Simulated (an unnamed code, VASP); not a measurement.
# Two plane-wave programs on TlBr

```
Tl Br
1.0
     0.00000    3.38602    3.38602
     3.38602    0.00000    3.38602
     3.38602    3.38602    0.00000
Tl Br
1 1
Cartesian
  0.0000 0.0000 0.0000
  3.3860 3.3860 3.3860
```

Change from the starting cell: volume scaled by 1.04.

Alike in both runs: task single point; functional PBE; k mesh 7 × 7 × 7; occupations fermi-dirac, width 0.05 eV; no spin polarisation.

|  | VASP | unnamed code |
| --- | --- | --- |
| version | VASP 6.6.1 | unnamed code |
| potentials or method | VASP PAW PBE potentials, release 64 (Tl_d, Br) | unnamed-code PAW |
| plane-wave cutoff (eV) | 520 | 420 |
| valence electrons in the cell | 20 | 20 |

```tsv
	VASP	unnamed code	unnamed code less VASP
gap on the k mesh at the Fermi level (eV)	2.54	2.54	-0.005
least direct gap on the mesh (eV)	2.54	2.54	-0.005
pressure (GPa)	0.0	0.0	+0.03
```

The functional is the same, so the differences come from potentials, cutoffs and numerics.

Caveats: spin-orbit coupling is left out, which as a rule narrows the gap of such compounds by several tenths of an eV; an odd mesh through Γ misses points on the zone boundary, where band edges often lie (VASP); odd divisions of the mesh miss points on the zone boundary, where band edges often lie, so the gap on the mesh can be too wide (unnamed code).

Time and hardware:

- unnamed code: 0.99 s of wall time on 2 threads of an Arm Neoverse V1, started by `dft run input.yaml --threads 2 --pin off --max-ram 5120MiB --backend cpu --events-out ev --progress --plain --runs-dir out`.

Each run was timed once on a shared host, so it is rough. A time includes anything else that the run computed. The unnamed code was a development build.
